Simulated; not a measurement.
Structure: an 8-atom cell of YI3 from a published structure, at its r2SCAN+rVV10 minimum. It is trigonal, R-3 (No. 148); a = 7.493 Å, c = 20.809 Å in the conventional setting, 42.16 Å³ an atom. Y is surrounded by 6 I at 3.03 Å; I is surrounded by 2 Y at 3.03 Å.

3 runs of a plane-wave code on this cell differ in the functional (and in the settings that go with it). Levels are in eV from each run's valence top; v1 is the last filled band, c1 the first empty one.

Run A, mean stress +0.6 GPa (compression positive):
```tsv
point	v5	v3	v1	c1	c2	c3
Γ	-0.38	-0.11	0.00	4.95	5.00	5.00
T	-1.04	-0.54	-0.27	5.02	5.02	5.02
H₂	-0.80	-0.63	-0.42	4.48	4.54	4.69
L	-0.77	-0.46	-0.26	4.37	4.65	4.97
```

Run B, mean stress +0.6 GPa (compression positive):
```tsv
point	v5	v3	v1	c1	c2	c3
Γ	-0.37	-0.11	0.00	4.23	4.27	4.27
T	-1.01	-0.53	-0.26	4.30	4.30	4.30
H₂	-0.80	-0.61	-0.41	3.78	3.84	3.98
L	-0.75	-0.45	-0.25	3.66	3.93	4.25
```

Run C, mean stress +1.0 GPa (compression positive):
```tsv
point	v5	v3	v1	c1	c2	c3
Γ	-0.33	-0.10	0.00	3.19	3.23	3.23
T	-0.92	-0.48	-0.25	3.25	3.25	3.26
H₂	-0.74	-0.56	-0.38	2.80	2.85	2.99
L	-0.69	-0.41	-0.23	2.69	2.92	3.24
```

Question: Match the runs to PBE, HSE06, PBE0.

Answer: A is PBE0, B is HSE06, C is PBE. In order of the gap: PBE 2.69, HSE06 3.66, PBE0 4.37 eV.

Spin-unpolarised calculation; the starting structure is a published one, and the numbers are computed.

No spin-orbit coupling is included; it can move band edges with weight on the heavy atoms by tenths of an eV.

The stress of a hybrid is loosely converged in these runs.

The meshes of the hybrids are coarse, so their gaps aren't converged to the digits shown.

Run times: 5 timed runs behind this (inputs of 8 atoms) took 20 s to 2.2 min of wall time each (median 48 s), on 2 threads of AMD EPYC 7R13 (Zen 3), plus one NVIDIA H100 GPU for 2 of the runs. Of these: PBE band structure, 20 s on 2 threads; PBE0 single point, 48 s on one NVIDIA H100 GPU, with 2 threads; HSE06 single point, 48 s on one NVIDIA H100 GPU, with 2 threads; r2SCAN+rVV10 relaxation, 2.2 min on 2 threads. Each time covers all that its run computed. The hosts were shared, and the program was a development build.
